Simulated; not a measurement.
# LaCuSeO at fixed geometry

The system is LaCuSeO, a database structure at a slightly changed volume. Wanted, at the geometry given: its forces and stress, its levels, and how its atoms share the electrons.

Computed, not measured: unnamed code, DFT, PBE, no spin polarisation, plane waves, PAW.

### Step 1. The structure

The structure is tetragonal, space group P4/nmm (No. 129). The conventional cell has a = 4.048 Å, b = 4.048 Å, c = 8.756 Å, α = 90.00°, β = 90.00°, γ = 90.00°. Around Cu (site symmetry -4m2) lie 4 Se at 2.51 Å and 4 Cu at 2.86 Å. La (site symmetry 4mm) has 4 O at 2.37 Å as nearest neighbours. Around Se (site symmetry 4mm) lie 4 Cu at 2.51 Å. O (site symmetry -4m2) is surrounded by 4 La at 2.37 Å.

The coordinates stand in the input below.

Its first density is an earlier solution for the same cell, read from a checkpoint.

### Step 2. Self-consistent run

input.yaml reads:

```yaml
crystal:
  lattice:
    - [4.048049, 0.0, 0.0]
    - [0.0, 4.048049, 0.0]
    - [0.0, 0.0, 8.756248]
  atoms:
    - { symbol: Cu, position: [0.25, 0.75, 0.5] }
    - { symbol: Cu, position: [0.75, 0.25, 0.5] }
    - { symbol: La, position: [0.25, 0.25, 0.1398] }
    - { symbol: La, position: [0.75, 0.75, 0.8602] }
    - { symbol: Se, position: [0.25, 0.25, 0.6698] }
    - { symbol: Se, position: [0.75, 0.75, 0.3302] }
    - { symbol: O, position: [0.25, 0.75, 0.0] }
    - { symbol: O, position: [0.75, 0.25, 0.0] }
  symmetry: { tolerance: 0.0003 }
kpoints:
  mp_grid: { grid: [6, 6, 3], shift: [0, 0, 0] }
  band_path:
    path:
      - [0.0, 0.0, 0.0]
      - [0.0, 0.5, 0.0]
      - [0.5, 0.5, 0.0]
      - [0.0, 0.0, 0.0]
      - [0.0, 0.0, 0.5]
      - [0.0, 0.5, 0.5]
      - [0.5, 0.5, 0.5]
      - [0.0, 0.0, 0.5]
      - [0.0, 0.5, 0.0]
      - [0.0, 0.5, 0.5]
      - [0.5, 0.5, 0.0]
    npoints: 6
magnetization:
  spin_polarized: false
scf:
  occupations: { method: fermi_dirac }
  lower_state_search: "off"
  max_iter: 200
hamiltonian:
  pseudopotentials: { kind: paw }
  xc: pbe
basis:
  ecutwfc: 420
  fft_grid_basis: typed
output:
  forces: true
  stress: true
  eigenvalues: true
  bader: true
  populations: true
  elf: true
  write_potential: true
  volumetric_format: npy
  dos:
    e_range: [-12, 8]
    de: 0.05
    projected: { site_lists: { Cu: [Cu], La: [La], O: [O], Se: [Se] } }
  write_density: true
checkpoint:
  read: saved_state
```

Launch:

```console
dft run input.yaml --threads 1 --pin off --max-ram 2560MiB --backend cpu --events-out ev --progress --plain --runs-dir out
```

**Question.** What will these runs give? Wanted: largest force; pressure; gap; Bader charges.

As calculated:

| quantity | value |
| --- | --- |
| largest force | 0.293 eV/Å on La |
| pressure | 2.4 GPa |
| formation energy (elements from separate runs) | -2.00 eV/atom |
| gap (mesh and path) | 1.54 eV, direct |
| Bader charges | Cu +0.29, La +1.95, Se -0.94, O -1.29 e |

What this shows: The levels show a gap of 1.54 eV, direct at the points sampled; within 0.7 eV of the edges the states project mainly on Cu d (46 %) and Se p (42 %) below and La d (34 %) and La f (28 %) above. Gaps from semilocal functionals tend to lie below the measured ones. By Bader's partition La gives up most (+1.95 e) and O takes most (-1.29 e). Against the elements' reference phases (Cu fcc, La dhcp, Se trigonal (grey) selenium, O2 molecule; separate runs with the same functional) the formation energy is -2.00 eV per atom, so it holds against falling apart into elements. La feels the largest force, 0.29 eV/Å, so the positions are not relaxed.

Measured gap of LaCuSeO: 2.82 eV (quoted in “Optimizing accuracy and efficacy in data-driven materials discovery for the solar production of hydrogen”, 2021, arxiv:2102.01154). This calculation gives 1.54 eV (-45.4 %). The calculation is for zero temperature, without spin-orbit coupling, at a pressure of 2.4 GPa, and reads a Kohn-Sham gap on the points sampled.

**Sources of the measured values.**

“Optimizing accuracy and efficacy in data-driven materials discovery for the solar production of hydrogen”, 2021, arxiv:2102.01154 quotes, for a bulk crystal of LaCuSeO: band gap 2.82 eV.

Time and hardware: the run behind this (8 atoms in its input) took 77 s on one thread (processor not recorded). The program was a development build.
